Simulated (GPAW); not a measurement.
# B2W (P6_3/mmc) in GPAW: reference runs

Aim: a first look at B2W with PBEsol, on the cell as given.

Program: GPAW 26.7.0. These are calculated values, not measurements. Logs are shortened: lines on timing, memory, paths and dates and some standing lists are left out, and cuts for length are marked. The log counts tension as positive stress, the text compression.

### Step 1. The structure

The structure is hexagonal, space group P6_3/mmc (No. 194). Conventional cell: a = 2.983 Å, b = 2.983 Å, c = 13.879 Å, α = 90.00°, β = 90.00°, γ = 120.00°. Around W (site symmetry 3m) lie 10 B at 2.25 to 2.33 Å. B (site symmetry -6m2) has 3 B at 1.72 Å as nearest neighbours. Around B (site symmetry -6m2) lie 3 B at 1.72 Å. B (site symmetry 3m) is surrounded by 3 B at 1.85 Å.

### Step 2. Single point, PBEsol

The input, run.py:

```python
from ase import Atoms
from ase.dft.bandgap import bandgap
from ase.io import write
from ase.units import GPa
from gpaw import GPAW, PW, setup_paths

setup_paths.insert(0, '.')

atoms = Atoms(['W', 'W', 'W', 'W', 'B', 'B', 'B', 'B', 'B', 'B', 'B', 'B'],
              cell=[[2.9831, 0.0, 0.0],
                    [-1.49155, 2.583440382, 0.0],
                    [0.0, 0.0, 13.879]],
              scaled_positions=[[0.6666666667, 0.3333333333, 0.86241],
                                [0.3333333333, 0.6666666667, 0.36241],
                                [0.6666666667, 0.3333333333, 0.63759],
                                [0.3333333333, 0.6666666667, 0.13759],
                                [0.0, 0.0, 0.75],
                                [0.0, 0.0, 0.25],
                                [0.6666666667, 0.3333333333, 0.25],
                                [0.3333333333, 0.6666666667, 0.75],
                                [0.6666666667, 0.3333333333, 0.0243],
                                [0.3333333333, 0.6666666667, 0.5243],
                                [0.6666666667, 0.3333333333, 0.4757],
                                [0.3333333333, 0.6666666667, 0.9757]],
              pbc=True)

calc = GPAW(mode=PW(800),
            xc='PBEsol',
            kpts={'size': (10, 10, 2), 'gamma': True},
            occupations={'name': 'fermi-dirac', 'width': 0.05},
            nbands=72,
            convergence={'density': 1e-05, 'energy': 1e-05},
            maxiter=150,
            txt='gpaw.txt')
atoms.calc = calc
energy = atoms.get_potential_energy()
forces = atoms.get_forces()
stress = atoms.get_stress()
calc.write('gs.gpw')
write('result.traj', atoms)
print(f'Energy: {energy:.6f} eV')
print('Forces (eV/A):')
print(forces.round(4))
print('Stress (GPa):', (stress / GPa).round(3))
print('Fermi level:', round(calc.get_fermi_level(), 4), 'eV')
print(f'Gap: {bandgap(calc)[0]:.4f} eV, direct: {bandgap(calc, direct=True)[0]:.4f} eV')
```

Potentials or basis: PAW data sets generated in the run's folder for this functional, pw.

Launch:

```console
$ gpaw-setup -f PBEsol B W
$ OMP_NUM_THREADS=1 python run.py
```

gpaw.txt:

```text
__  _  _
 | _ |_)|_||  |
 |__||  | ||/\| - 26.7.0

Input parameters:
  mode=PW(ecut=800.0),
  convergence={'density': 1e-05, 'energy': 1e-05},
  kpts=MonkhorstPack(size=(10, 10, 2), gamma=True),
  maxiter=150,
  nbands=72,
  occupations=Occupations(name='fermi-dirac', width=0.05),
  xc=XC(name='PBEsol')

Diagonalizing LCAO Hamiltonian
Converting LCAO to pw mode

        B

           W

        B
       B
           W
        B

           B
        W

       B   B
        W

           B

Atoms  # Å, Bohr magnetons
|    | symbol |         x |        y |         z |    initial magnetic moments |
|----|--------|-----------|----------|-----------|-----------------------------|
|  0 |      W |  1.491550 | 0.861147 | 11.969388 | ( 0.0000,  0.0000,  0.0000) |
|  1 |      W | -0.000000 | 1.722294 |  5.029888 | ( 0.0000,  0.0000,  0.0000) |
|  2 |      W |  1.491550 | 0.861147 |  8.849112 | ( 0.0000,  0.0000,  0.0000) |
|  3 |      W | -0.000000 | 1.722294 |  1.909612 | ( 0.0000,  0.0000,  0.0000) |
|  4 |      B |  0.000000 | 0.000000 | 10.409250 | ( 0.0000,  0.0000,  0.0000) |
|  5 |      B |  0.000000 | 0.000000 |  3.469750 | ( 0.0000,  0.0000,  0.0000) |
|  6 |      B |  1.491550 | 0.861147 |  3.469750 | ( 0.0000,  0.0000,  0.0000) |
|  7 |      B | -0.000000 | 1.722294 | 10.409250 | ( 0.0000,  0.0000,  0.0000) |
|  8 |      B |  1.491550 | 0.861147 |  0.337260 | ( 0.0000,  0.0000,  0.0000) |
|  9 |      B | -0.000000 | 1.722294 |  7.276760 | ( 0.0000,  0.0000,  0.0000) |
| 10 |      B |  1.491550 | 0.861147 |  6.602240 | ( 0.0000,  0.0000,  0.0000) |
| 11 |      B | -0.000000 | 1.722294 | 13.541740 | ( 0.0000,  0.0000,  0.0000) |

Unit cell  # Å
| periodic |         x |        y |         z |   lengths |     angles |
|----------|-----------|----------|-----------|-----------|------------|
|      yes |  2.983100 | 0.000000 |  0.000000 |  2.983100 |  90.000000 |
|      yes | -1.491550 | 2.583440 |  0.000000 |  2.983100 |  90.000000 |
|      yes |  0.000000 | 0.000000 | 13.879000 | 13.879000 | 120.000000 |

Number of symmetries: 12
Symmetry operations  # r_c * U_cc + t_c -> r_c
|    | kind |            matrix            |
|----|------|------------------------------|
|  0 |  σ   |  1, 1, 0,  0,-1, 0,  0, 0, 1 |
|  1 |  S6  |  1, 1, 0, -1, 0, 0,  0, 0,-1 |
|  2 |  E   |  1, 0, 0,  0, 1, 0,  0, 0, 1 |
|  3 |  C2  |  1, 0, 0, -1,-1, 0,  0, 0,-1 |
|  4 |  C2  |  0, 1, 0,  1, 0, 0,  0, 0,-1 |
|  5 |  C3  |  0, 1, 0, -1,-1, 0,  0, 0, 1 |
|  6 |  S6  |  0,-1, 0,  1, 1, 0,  0, 0,-1 |
|  7 |  σ   |  0,-1, 0, -1, 0, 0,  0, 0, 1 |
|  8 |  σ   | -1, 0, 0,  1, 1, 0,  0, 0, 1 |
|  9 |  i   | -1, 0, 0,  0,-1, 0,  0, 0,-1 |
| 10 |  C3  | -1,-1, 0,  1, 0, 0,  0, 0, 1 |
| 11 |  C2  | -1,-1, 0,  0, 1, 0,  0, 0,-1 |

BZ-sampling:
  Number of BZ points: 200
  Number of IBZ points: 28

  Monkhorst-Pack size: [10, 10, 2]
  Monkhorst-Pack shift: [0.05, 0.05, 0.25]

K-points  # in reciprocal-cell coordinates
|     |                                coordinates |     weight |
|-----|--------------------------------------------|------------|
|   0 | (  0.00000000,   0.00000000,   0.00000000) | 0.00500000 |
|   1 | (  0.00000000,   0.00000000,   0.50000000) | 0.00500000 |
|   2 | (  0.10000000,   0.00000000,   0.00000000) | 0.03000000 |
|   3 | (  0.10000000,   0.00000000,   0.50000000) | 0.03000000 |
|   4 | (  0.20000000,  -0.10000000,   0.00000000) | 0.03000000 |
|   5 | (  0.20000000,  -0.10000000,   0.50000000) | 0.03000000 |
|   6 | (  0.20000000,   0.00000000,   0.00000000) | 0.03000000 |
|   7 | (  0.20000000,   0.00000000,   0.50000000) | 0.03000000 |
|   8 | (  0.30000000,  -0.10000000,   0.00000000) | 0.06000000 |
|   9 | (  0.30000000,  -0.10000000,   0.50000000) | 0.06000000 |
| ... |                                            |            |
|  27 | (  0.50000000,   0.50000000,   0.50000000) | 0.01500000 |

Plane wave coefficients: 5522
Cutoff: 800.0 eV

Spin-components: 1 (collinear spins)
Bands:           72
Projectors:      64
Spin-degeneracy: 2
Datatype:        complex128

Parallelization:
  kpt:    1
  domain: 1
  band:   1

Density:
  Valence electrons: 80.0
  Components: 1
  Grid points: [20 20 96]
  Charge: 0.0  # |e|

Potential:
  Grid points: [20 20 96]

species:
  W:
    name:    Tungsten
    Z:       74.0
    valence: 14
    core:    60
    charge:  0.0  # [|e|]
    compensation charges:
      type: gauss
      rc: 0.40  # [Å]
      lmax: 2
    cutoffs:
      filter: 2.36  # [Å]
      core: 3.02  # [Å]
    projectors
    | kind |    occ | energy [eV] | rcut [Å] |
    |------|--------|-------------|----------|
    |   5s |  2.000 |     -78.864 |    1.344 |
    |   6s |  2.000 |      -5.730 |    1.344 |
    |   5p |  6.000 |     -43.252 |    1.355 |
    |   6p |  0.000 |      -1.338 |    1.355 |
    |   5d |  4.000 |      -4.526 |    1.228 |
    |    d |        |      22.686 |    1.228 |

    Using partial waves for W as LCAO basis

  B:
    name:    Boron
    Z:       5.0
    valence: 3
    core:    2
    charge:  0.0  # [|e|]
    compensation charges:
      type: gauss
      rc: 0.20  # [Å]
      lmax: 2
    cutoffs:
      filter: 1.14  # [Å]
      core: 1.42  # [Å]
    projectors
    | kind |    occ | energy [eV] | rcut [Å] |
    |------|--------|-------------|----------|
    |   2s |  2.000 |      -9.361 |    0.635 |
    |   2p |  1.000 |      -3.555 |    0.635 |
    |    s |        |      17.850 |    0.635 |
    |    p |        |      23.657 |    0.635 |
    |    d |        |       0.000 |    0.635 |

    Using partial waves for B as LCAO basis

Reference energy: -1759897.943461  # eV

eigensolver:
  PPCG
  Converge bands: occupied
  niter=2

density mixing:
  MSR1-Mixer
  Pratt-step length: 0.05
  Maximum mixing coefficient: 0.75
  Old densities: 10
  SVD Regularization: 0.005
  Good broyden scale: 1.0
  Trust region scale: 1.0
  Backstep threshold: 4.0
  History deletion threshold: 6.0
  Fourier metric: weight=20.0, sigma=0.015

occupation numbers:
  Fermi-Dirac:
    width: 0.0500  # eV

poisson solver:
  ecut: 6400.0  # eV

xc functional:
  name: PBEsol with 2 nearest neighbor stencil

convergence criteria:
[... 6 lines left out ...]
|iter     | |      energy | eigst |  dens |
|---------|-|-------------|-------|-------|
|iter:   1| | -116.910381 | +0.22 |       |
|iter:   2| | -115.133511 | -1.70 | -0.95 |
|iter:   3| | -111.746651 | -0.88 | -1.01 |
|iter:   4| | -111.829441 | -1.55 | -1.48 |
|iter:   5| | -110.920459 | -2.08 | -1.53 |
|iter:   6| | -110.938033 | -3.24 | -1.95 |
|iter:   7| | -110.938094 | -4.48 | -2.77 |
|iter:   8| | -110.938238c| -5.63 | -3.33 |
|iter:   9| | -110.938247c| -6.83 | -3.96 |
|iter:  10| | -110.938247c| -7.58c| -4.81 |
|iter:  11| | -110.938247c| -7.98c| -5.18c|

Converged in 11 steps
Energy contributions relative to reference atoms: (reference = -1759897.943461)

Energy contributions:
  Kinetic:         104.393882
  Coulomb:         -94.274469
  Zero:             -0.094288
  External:          0.000000
  Xc:             -120.947706
  Entropy:          -0.031332
  Spinorbit:         0.000000
  ----------------------------
  Free energy:    -110.953913
  Extrapolated:   -110.938247

dipole moment: (-4.585654, -7.942586, 0.000099)  # |e|*Ang

Fermi level: 14.349
Eigenvalues  # (at kpt = [0.000, 0.000, 0.000])
| band index |      eig [eV] | occ [0-2] |
|------------|---------------|-----------|
|          0 |       -59.955 |     2.000 |
|        ... |               |           |
|         34 |        12.374 |     2.000 |
|         35 |        12.374 |     2.000 |
|         36 |        12.692 |     2.000 |
|         37 |        12.692 |     2.000 |
|         38 |        12.861 |     2.000 |
|         39 |        13.245 |     2.000 |
[... 8 lines left out ...]
|         48 |        17.033 |     0.000 |
|         49 |        17.033 |     0.000 |
|        ... |               |           |
|         71 |        28.031 |     0.000 |

No gap
No difference between direct/indirect transitions

Forces  # eV/Ang
|        x |        y |        z |
|----------|----------|----------|
| -0.00000 |  0.00000 |  0.82378 |  # W    0
|  0.00000 |  0.00000 |  0.82561 |  # W    1
| -0.00000 |  0.00000 | -0.82561 |  # W    2
|  0.00000 |  0.00000 | -0.82378 |  # W    3
| -0.00000 |  0.00000 | -0.00039 |  # B    4
|  0.00000 |  0.00000 |  0.00039 |  # B    5
| -0.00000 |  0.00000 |  0.00015 |  # B    6
|  0.00000 | -0.00000 | -0.00015 |  # B    7
|  0.00000 | -0.00000 | -0.29518 |  # B    8
| -0.00000 | -0.00000 | -0.29509 |  # B    9
|  0.00000 | -0.00000 |  0.29509 |  # B   10
| -0.00000 | -0.00000 |  0.29518 |  # B   11

Stress tensor  # eV/Ang^3
|         x |         y |         z |
|-----------|-----------|-----------|
| -0.044140 | -0.000000 |  0.000000 |
| -0.000000 | -0.044140 |  0.000000 |
|  0.000000 |  0.000000 | -0.011283 |

# Writing to gs.gpw (mode='')
```

stdout:

```text
Energy: -110.938247 eV
Forces (eV/A):
[[-0.000e+00  0.000e+00  8.238e-01]
 [ 0.000e+00  0.000e+00  8.256e-01]
 [-0.000e+00  0.000e+00 -8.256e-01]
 [ 0.000e+00  0.000e+00 -8.238e-01]
 [-0.000e+00  0.000e+00 -4.000e-04]
 [ 0.000e+00  0.000e+00  4.000e-04]
 [-0.000e+00  0.000e+00  1.000e-04]
 [ 0.000e+00 -0.000e+00 -1.000e-04]
 [ 0.000e+00 -0.000e+00 -2.952e-01]
 [-0.000e+00 -0.000e+00 -2.951e-01]
 [ 0.000e+00 -0.000e+00  2.951e-01]
 [-0.000e+00 -0.000e+00  2.952e-01]]
Stress (GPa): [-7.072 -7.072 -1.808  0.     0.    -0.   ]
Fermi level: 14.349 eV
Gap: 0.0000 eV, direct: 0.0000 eV
```

Run time: 3.7 min. Hardware: 1 thread of Arm Neoverse V2, shared host; peak memory 0.45 GiB.

Results:

- Free energy: -110.9539 eV
- Pressure: 5.3 GPa
- Largest force: 0.826 eV/Å
- Band gap on the k mesh: none (metal or under the smearing width)

Forces in eV/Å, atoms in the order of the input:
```
W    0.000  0.000  0.824
W    0.000  0.000  0.826
W    0.000  0.000 -0.826
W    0.000  0.000 -0.824
B    0.000  0.000  0.000
B    0.000  0.000  0.000
B    0.000  0.000  0.000
B    0.000  0.000  0.000
B    0.000  0.000 -0.295
B    0.000  0.000 -0.295
B    0.000  0.000  0.295
B    0.000  0.000  0.295
```

Levels at points of the mesh, in eV from the Fermi level:
```tsv
k point	band 38	band 39	band 40	band 41	band 42	band 43
(0.00, 0.00, 0.00)	-1.66	-1.49	-1.10	-0.59	-0.59	0.50
(0.00, 0.00, 0.50)	-1.77	-1.30	-1.30	-0.26	-0.26	-0.26
(0.50, 0.50, 0.00)	-2.79	-0.31	1.69	2.13	2.47	2.49
(0.50, 0.50, 0.50)	-2.93	0.59	0.59	2.03	2.03	2.80
```
